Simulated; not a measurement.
Computed with an electronic-structure code, DFT PBE, scalar-relativistic, plane waves, PAW. All cells share a 420 eV cutoff and Γ-centred k meshes spaced about 0.3 Å⁻¹ or finer (0.25 for metals, 2π included). No spin polarisation in the final relaxations.

These are static total energies at zero pressure. All come from trial cells, and lower structures may exist.

Question: These unrelaxed guesses for TaSi2 are each relaxed within their symmetry. Order them by the energy at which they end, lowest first.
A.

```
Ta Si
1.0
     4.84000    0.00000    0.00000
    -2.42000    4.19156    0.00000
     0.00000    0.00000    6.65000
Ta Si
3 6
Direct
  0.50000 0.00000 0.50000
  0.00000 0.50000 0.16667
  0.50000 0.50000 0.83333
  0.16580 0.33160 0.50000
  0.33160 0.16580 0.16667
  0.83420 0.16580 0.83333
  0.83420 0.66840 0.50000
  0.66840 0.83420 0.16667
  0.16580 0.83420 0.83333
```

B.

```
Ta Si
1.0
     0.00000    4.21500    4.36500
     2.44500    0.00000    4.36500
     2.44500    4.21500    0.00000
Ta Si
2 4
Direct
  0.50000 0.50000 0.50000
  0.75000 0.75000 0.75000
  0.83650 0.16350 0.83650
  0.41350 0.08650 0.41350
  0.08650 0.41350 0.08650
  0.16350 0.83650 0.16350
```

C.

```
Ta Si
1.0
    -1.66000    1.66000    4.07500
     1.66000   -1.66000    4.07500
     1.66000    1.66000   -4.07500
Ta Si
1 2
Direct
  0.00000 0.00000 0.00000
  0.33330 0.33330 0.00000
  0.66670 0.66670 0.00000
```

Answer: A (ends in P6_222, 0 meV/atom), B (ends in Fddd, 30 meV/atom), C (ends in I4/mmm, MoSi2 (C11b) type, 70 meV/atom).

Spin–orbit coupling, which can matter for Ta, is left out. A magnetic state wasn't ruled out in cells without spin, among them P6_222, I4/mmm. With atoms moved at random, P6_222, Fddd and I4/mmm came back. The P6_222 cell has the structure into which a cell as deposited in COD relaxes. Some types were kept out of the candidates beforehand, so the set may lack a known form.

Run times: 8 of the runs behind this (PBE cell relaxation; inputs of 3 to 9 atoms) needed 4.2 to 28 s of wall time each (median 19 s), on one thread of AMD EPYC 9R45 (Zen 5). Launch command: `dft run input.yaml --threads 1 --pin off --max-ram 2560MiB --backend cpu --events-out ev --progress --plain --runs-dir out`. The hosts were shared, and the program was a development build.
